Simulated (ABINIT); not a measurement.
# TiAs (P6_3/mmc) in ABINIT: single point with LDA

Aim: the single point of TiAs with LDA.

Everything below comes from runs of ABINIT 10.8.3 (patched build). Logs are shortened: lines on timing, memory, paths and dates and some standing lists are left out, and cuts for length are marked. The log counts tension as positive stress, the text compression.

## 1. The structure

Symmetry: P6_3/mmc, No. 194, hexagonal system. The conventional cell has a = 3.680 Å, b = 3.680 Å, c = 6.024 Å, α = 90.00°, β = 90.00°, γ = 120.00°. As (site symmetry -6m2) is surrounded by 6 Ti at 2.60 Å. Around Ti (site symmetry -3m) lie 6 As at 2.60 Å.

The cell is a database's computed one.

## 2. Single point, LDA

Contents of run.abi:

```
pp_dirpath "./"
pseudos "As.upf, Ti.upf"

acell 3.6801875022 3.6801875022 6.02366704 Angstrom
rprim
     1.0000000000     0.0000000000     0.0000000000
    -0.5000000000     0.8660254038     0.0000000000
     0.0000000000     0.0000000000     1.0000000000
ntypat 2
znucl 33 22
natom 4
typat 1 1 2 2
xred
     0.3333333333     0.6666666667     0.2500000000
     0.6666666667     0.3333333333     0.7500000000
     0.0000000000     0.0000000000     0.0000000000
     0.0000000000     0.0000000000     0.5000000000

ecut 40.0

kptopt 1
ngkpt 6 6 4
nshiftk 1
shiftk 0.0 0.0 0.0

ixc 7

nband 33
occopt 3
tsmear 0.05 eV

nstep 100
tolvrs 1.0e-10

iomode 3
prtwf 0
prtden 0
prteig 0
prtebands 0
enunit 1
```

Potentials or basis: PseudoDojo NC SR LDA v0.4.1 standard.

Launch:

```sh
abinit run.abi > log 2>&1
```

run.abo:

```text
.Version 10.8.3 of ABINIT
 Symmetries : space group P6_3/m m c (#194); Bravais hP (primitive hexag.)
================================================================================
 Values of the parameters that define the memory need of the present run
     intxc =       0    ionmov =       0      iscf =       7    lmnmax =       6
     lnmax =       6     mgfft =      72  mpssoang =       3    mqgrid =    3241
     natom =       4  nloc_mem =       1    nspden =       1   nspinor =       1
    nsppol =       1      nsym =      24    n1xccc =    2501    ntypat =       2
    occopt =       3   xclevel =       1
       mpw =        5790          nfft =      115200          nkpt =          21
================================================================================
================================================================================

--------------------------------------------------------------------------------
------------- Echo of variables that govern the present computation ------------
--------------------------------------------------------------------------------
 -outvars: echo values of preprocessed input variables --------
            acell      6.9545464711E+00  6.9545464711E+00  1.1383080979E+01 Bohr
              amu      7.49215900E+01  4.78800000E+01
             ecut      4.00000000E+01 Hartree
           enunit           1
              ixc           7
         kptrlatt        6    0    0      0    6    0      0    0    4
          kptrlen      4.17272788E+01
            natom           4
            nband          33
            ngfft          40      40      72
             nkpt          21
            nstep         100
             nsym          24
           ntypat           2
           occopt           3
           prtden           0
        prtebands           0
           prteig           0
            prtwf           0
            rprim      1.0000000000E+00  0.0000000000E+00  0.0000000000E+00
                      -5.0000000000E-01  8.6602540380E-01  0.0000000000E+00
                       0.0000000000E+00  0.0000000000E+00  1.0000000000E+00
          spgroup         194
           tolvrs      1.00000000E-10
           tsmear      1.83746611E-03 Hartree
            typat      1  1  2  2
           xangst     -2.8930166781E-16  2.1247572451E+00  1.5059167600E+00
                       1.8400937511E+00  1.0623786226E+00  4.5177502800E+00
                      -1.0214572250E-16 -1.7692158114E-16  0.0000000000E+00
                      -1.0214572250E-16 -1.7692158114E-16  3.0118335200E+00
            xcart     -5.4670091993E-16  4.0152092773E+00  2.8457702448E+00
                       3.4772732356E+00  2.0076046386E+00  8.5373107344E+00
                      -1.9302744045E-16 -3.3433333412E-16  0.0000000000E+00
                      -1.9302744045E-16 -3.3433333412E-16  5.6915404896E+00
             xred      3.3333333333E-01  6.6666666667E-01  2.5000000000E-01
                       6.6666666667E-01  3.3333333333E-01  7.5000000000E-01
                      -5.5511151231E-17 -5.5511151231E-17  0.0000000000E+00
                      -5.5511151231E-17 -5.5511151231E-17  5.0000000000E-01
            znucl       33.00000   22.00000

================================================================================

 chkinp: Checking input parameters for consistency.

================================================================================
== DATASET  1 ==================================================================

--- !DatasetInfo
iteration_state: {dtset: 1, }
dimensions: {natom: 4, nkpt: 21, mband: 33, nsppol: 1, nspinor: 1, nspden: 1, mpw: 5790, }
cutoff_energies: {ecut:  40.0, pawecutdg:  -1.0, }
electrons: {nelect:   5.40000000E+01, charge:   0.00000000E+00, occopt:   3.00000000E+00, tsmear:   1.83746611E-03, }
meta: {optdriver: 0, ionmov: 0, optcell: 0, iscf: 7, paral_kgb: 0, }
...

 Exchange-correlation functional for the present dataset will be:
  LDA: Perdew-Wang 92 LSD fit to Ceperley-Alder data - ixc=7
  J.P.Perdew and Y.Wang, PRB 45, 13244 (1992)

 Real(R)+Recip(G) space primitive vectors, cartesian coordinates (Bohr,Bohr^-1):
 R(1)=  6.9545465  0.0000000  0.0000000  G(1)=  0.1437908  0.0830177  0.0000000
 R(2)= -3.4772732  6.0228139  0.0000000  G(2)=  0.0000000  0.1660353  0.0000000
 R(3)=  0.0000000  0.0000000 11.3830810  G(3)=  0.0000000  0.0000000  0.0878497
 Unit cell volume ucvol=  4.7679104E+02 bohr^3
 Angles (23,13,12)=  9.00000000E+01  9.00000000E+01  1.20000000E+02 degrees

 getcut: wavevector=  0.0000  0.0000  0.0000  ngfft=  40  40  72
         ecut(hartree)=     40.000   => boxcut(ratio)=   2.02021

--- Pseudopotential description ------------------------------------------------
- pspini: atom type   1  psp file is ./As.upf
12 -1012 2 -1 1326                            pspcod,pspxc,lmax,lloc,mmax
     nproj     2     2     2

- pspini: atom type   2  psp file is ./Ti.upf
12 -1012 2 -1 1568                            pspcod,pspxc,lmax,lloc,mmax
[... 59 lines left out ...]
etotal    :  -3.30784366E+02
entropy   :   0.00000000E+00
fermie    :   3.02788367E-01
cartesian_stress_tensor: # hartree/bohr^3
- [  2.51045023E-04,   0.00000000E+00,   0.00000000E+00, ]
- [  0.00000000E+00,   2.51045022E-04,   0.00000000E+00, ]
- [  0.00000000E+00,   0.00000000E+00,   2.16279460E-04, ]
pressure_GPa:  -7.0451E+00
xred      :
- [  3.3333E-01,   6.6667E-01,   2.5000E-01, As]
- [  6.6667E-01,   3.3333E-01,   7.5000E-01, As]
- [ -5.5511E-17,  -5.5511E-17,   0.0000E+00, Ti]
- [ -5.5511E-17,  -5.5511E-17,   5.0000E-01, Ti]
cartesian_forces: # hartree/bohr
- [ -7.74355376E-29,   1.02827085E-27,   6.93011766E-32, ]
- [  2.32306613E-28,  -9.38855998E-28,  -2.31003922E-32, ]
- [ -7.74355376E-29,  -4.47074285E-29,  -2.31003922E-32, ]
- [ -7.74355376E-29,  -4.47074285E-29,  -2.31003922E-32, ]
force_length_stats: {min:   8.94148599E-29, max:   1.03118244E-27, mean:   5.44295428E-28, }
...

 Integrated electronic density in atomic spheres:
 ------------------------------------------------
 Atom  Sphere_radius  Integrated_density
    1        2.00000         12.43484181
    2        2.00000         12.43484181
    3        2.00000          9.53745739
    4        2.00000          9.53745739
================================================================================

 ----iterations are completed or convergence reached----

 Mean square residual over all n,k,spin=   15.556E-07; max=  60.995E-05
 reduced coordinates (array xred) for    4 atoms
       0.333333333333      0.666666666667      0.250000000000
       0.666666666667      0.333333333333      0.750000000000
      -0.000000000000     -0.000000000000      0.000000000000
      -0.000000000000     -0.000000000000      0.500000000000
 rms dE/dt=  2.7105E-27; max dE/dt=  6.4623E-27; dE/dt below (all hartree)
    1       0.000000000000     -0.000000000000     -0.000000000000
    2      -0.000000000000      0.000000000000      0.000000000000
    3       0.000000000000      0.000000000000      0.000000000000
    4       0.000000000000      0.000000000000      0.000000000000

 cartesian coordinates (angstrom) at end:
    1     -0.00000000000000     2.12475724510164     1.50591676000000
    2      1.84009375110000     1.06237862255082     4.51775028000000
    3     -0.00000000000000    -0.00000000000000     0.00000000000000
    4     -0.00000000000000    -0.00000000000000     3.01183352000000

 cartesian forces (hartree/bohr) at end:
    1     -0.00000000000000     0.00000000000000     0.00000000000000
    2      0.00000000000000    -0.00000000000000    -0.00000000000000
    3     -0.00000000000000    -0.00000000000000    -0.00000000000000
    4     -0.00000000000000    -0.00000000000000    -0.00000000000000
 frms,max,avg= 4.0975035E-28 1.0282709E-27   0.000E+00  0.000E+00  0.000E+00 h/b

 cartesian forces (eV/Angstrom) at end:
    1     -0.00000000000000     0.00000000000000     0.00000000000000
    2      0.00000000000000    -0.00000000000000    -0.00000000000000
    3     -0.00000000000000    -0.00000000000000    -0.00000000000000
    4     -0.00000000000000    -0.00000000000000    -0.00000000000000
 frms,max,avg= 2.1070210E-26 5.2875813E-26   0.000E+00  0.000E+00  0.000E+00 e/A
 length scales=  6.954546471147  6.954546471147 11.383080979258 bohr
              =  3.680187502200  3.680187502200  6.023667040000 angstroms
 Fermi (or HOMO) energy (eV) =   8.23929   Average Vxc (eV)= -11.91432
 Eigenvalues (   eV  ) for nkpt=  21  k points:
 kpt#   1, nband= 33, wtk=  0.00694, kpt=  0.0000  0.0000  0.0000 (reduced coord)
 -48.48103  -48.45173  -27.21938  -27.21938  -27.21339  -27.21339  -27.19681  -27.19607
 -27.19537  -27.19537  -27.18606  -27.18606  -25.09744  -25.09744  -25.07749  -25.06631
 -25.06631  -24.79242   -4.51767   -2.44597    2.35179    5.41727    5.41727    6.94020
   8.05085    8.05085    8.20931    8.20931    9.07173    9.11492    9.11492    9.76877
   9.76877
 prteigrs : prtvol=0 or 1, do not print more k-points.

--- !EnergyTerms
iteration_state     : {dtset: 1, }
comment             : Components of total free energy in Hartree
kinetic             :  1.99198258894383E+02
hartree             :  8.11924484420828E+01
xc                  : -6.41254454692094E+01
Ewald energy        : -2.10875060600742E+02
psp_core            :  9.71610634448717E+00
local_psp           : -2.44797777808106E+02
non_local_psp       : -1.01091934484804E+02
internal            : -3.30783404681909E+02
'-kT*entropy'       : -9.61130931638435E-04
total_energy        : -3.30784365812841E+02
total_energy_eV     : -9.00110114226508E+03
band_energy         : -3.57687579475439E+01
...

 Cartesian components of stress tensor (hartree/bohr^3)
  sigma(1 1)=  2.51045023E-04  sigma(3 2)=  0.00000000E+00
  sigma(2 2)=  2.51045022E-04  sigma(3 1)=  0.00000000E+00
  sigma(3 3)=  2.16279460E-04  sigma(2 1)=  0.00000000E+00

-Cartesian components of stress tensor (GPa)         [Pressure= -7.0451E+00 GPa]
- sigma(1 1)=  7.38599958E+00  sigma(3 2)=  0.00000000E+00
- sigma(2 2)=  7.38599956E+00  sigma(3 1)=  0.00000000E+00
- sigma(3 3)=  6.36316140E+00  sigma(2 1)=  0.00000000E+00

== END DATASET(S) ==============================================================
================================================================================

 -outvars: echo values of variables after computation  --------
            acell      6.9545464711E+00  6.9545464711E+00  1.1383080979E+01 Bohr
           etotal     -3.3078436581E+02
            fcart     -7.7435537582E-29  1.0282708547E-27  6.9301176602E-32
                       2.3230661275E-28 -9.3885599780E-28 -2.3100392201E-32
                      -7.7435537582E-29 -4.4707428467E-29 -2.3100392201E-32
                      -7.7435537582E-29 -4.4707428467E-29 -2.3100392201E-32
            rprim      1.0000000000E+00  0.0000000000E+00  0.0000000000E+00
                      -5.0000000000E-01  8.6602540380E-01  0.0000000000E+00
                       0.0000000000E+00  0.0000000000E+00  1.0000000000E+00
           strten      2.5104502322E-04  2.5104502248E-04  2.1627945993E-04
                       0.0000000000E+00  0.0000000000E+00  0.0000000000E+00
           xangst     -2.8930166781E-16  2.1247572451E+00  1.5059167600E+00
                       1.8400937511E+00  1.0623786226E+00  4.5177502800E+00
                      -1.0214572250E-16 -1.7692158114E-16  0.0000000000E+00
                      -1.0214572250E-16 -1.7692158114E-16  3.0118335200E+00
             xred      3.3333333333E-01  6.6666666667E-01  2.5000000000E-01
                       6.6666666667E-01  3.3333333333E-01  7.5000000000E-01
                      -5.5511151231E-17 -5.5511151231E-17  0.0000000000E+00
                      -5.5511151231E-17 -5.5511151231E-17  5.0000000000E-01
 Calculation completed.
```

Wall time 5.4 min (1 thread of Arm Neoverse V1, shared host); peak memory 0.13 GiB.

What came out:

| Property | Result |
| --- | --- |
| Free energy | -9001.1011 eV |
| Pressure | -7.0 GPa |
| Band gap on the k mesh | none (metal or under the smearing width) |
| Valence electrons inside the program's atomic spheres | As 12.43; Ti 9.54 |
